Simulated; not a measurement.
## Cu₂Se: enthalpy against pressure

Cu₂Se, F-43m, a = 5.691 Å. The structure is a COD entry; whether it is the stable form wasn't checked. The program: PBEsol, PAW, 420 eV, Γ-centred 12×12×12 mesh on 3 atoms, Gaussian smearing 0.10 eV; no spin polarisation. Cell and atoms are relaxed at each pressure, and no other structure is tried, so the rows at high pressure may lie past a change of phase. y is the enthalpy over the state at zero pressure; there V0 = 15.362 Å³/atom. The pressures are the targets, met within 0.06 GPa.

| P (GPa) | y (eV/atom) |
| --- | --- |
| -2.0 | -0.1937 |
| 0.0 | 0.0000 |
| 2.0 | 0.1901 |
| 5.0 | ? |
| 10.0 | 0.9202 |
| 20.0 | 1.7807 |
| 40.0 | 3.3810 |

Fit y = c1 P + c2 P² + c3 P³ to the other rows, say what c1 and c2 mean, and predict the missing value.

Least squares on the rows shown. y = 0.095677 P − 0.00038657 P² + 2.6948×10⁻⁶ P³. Since dH/dP = V, c1 is V0: 0.095677 eV/GPa × 160.2 = 15.327 Å³ against 15.362; c2 = −V0/(2B0) gives B0 = 124 GPa, where a Birch–Murnaghan fit to the volumes of the same runs (not shown) gives 106 GPa: a cubic over this range folds the higher terms into c2. At P = 5.0 the fit asked for gives 0.4691 eV/atom. The run gave 0.4691 eV/atom, the same to the digits shown.

The mesh isn't the same in all rows (12×12×12, 14×14×14).

Run times: 7 of the runs behind this (inputs of 3 atoms) needed 32 to 81 s of wall time each (median 51 s), on one thread (processor not recorded). Among them: PBEsol cell relaxation, 81 s. The program was a development build.
